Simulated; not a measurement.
Ta2O5:

```xyz
7
Lattice="3.6770 0.0000 0.0000 0.0000 3.8970 0.0000 0.0000 0.0000 6.2170" Properties=species:S:1:pos:R:3 pbc="T T T"
Ta    0.0000    0.0000    0.0000
Ta    1.8385    0.0000    3.1085
O     0.0000    1.9485    0.0000
O     1.8385    0.0000    0.0000
O     1.8385    1.9485    3.1085
O     0.0000    0.0000    4.2338
O     0.0000    0.0000    1.9832
```

| Quantity | Value |
| --- | --- |
| Program | unnamed code |
| Task | relaxation of cell and atoms |
| Functional | PBEsol |
| Potentials or basis | built-in PAW |
| Cutoff | 420 eV (not typed: the program's choice for these potentials) |
| k mesh | 7 × 7 × 5 |
| Occupations | fermi-dirac, width 0.05 eV |
| Spin | no spin polarisation |

At the start: volume 12.73 Å³/atom.

Q: How do energy, volume and symmetry change on relaxing?

A: It ends after 8 steps and the volume is 13.01 Å³/atom (+2.3 %); space group Pmmm (No. 47, to 0.05 Å).

Step by step:
| step | energy change (eV) | largest force (eV/Å) | volume (Å³) |
| --- | --- | --- | --- |
| 1 | 0.0000 | 0.8287 | 89.09 |
| 2 | -0.1117 | 0.4314 | 90.86 |
| 3 | -0.1193 | 0.0377 | 90.85 |
| 4 | -0.1194 | 0.0069 | 90.96 |
| 5 | -0.1194 | 0.0004 | 90.97 |
| 6 | -0.1318 | 0.0005 | 90.97 |
| 7 | -0.1315 | 0.0013 | 91.10 |
| 8 | -0.1321 | 0.0012 | 91.10 |

Final structure:
```yaml
crystal:
  lattice:
    - [3.67008, 0.00000, 0.00000]
    - [0.00000, 3.85899, 0.00000]
    - [0.00000, 0.00000, 6.43230]
  atoms:
    - { symbol: Ta, position: [0.00000, 0.00000, 0.00000] }
    - { symbol: Ta, position: [0.50000, 0.00000, 0.50000] }
    - { symbol: O, position: [0.00000, 0.50000, 0.00000] }
    - { symbol: O, position: [0.50000, 0.00000, 0.00000] }
    - { symbol: O, position: [0.50000, 0.50000, 0.50000] }
    - { symbol: O, position: [0.00000, 0.00000, 0.67926] }
    - { symbol: O, position: [0.00000, 0.00000, 0.32074] }
```

Caveat: the plane-wave basis is chosen anew once the cell has moved, so the energies of steps on either side of that aren't comparable; the pressure holds a Pulay correction of +0.7 GPa for the finite cutoff; the PAW data sets come from PBE, with cores solved anew for the run's functional, which leaves a small shift of forces and pressure.

Cost: the PBEsol cell relaxation behind this (7 atoms in its input) took 19 s of wall time on 4 threads of Arm Neoverse V2, with a peak memory of 0.47 GiB. The command was `dft run input.yaml --threads 4 --pin off --max-ram 11264MiB --backend cpu --events-out ev --progress --plain --runs-dir out`. The host was shared, so the time is rough. The program was a development build.
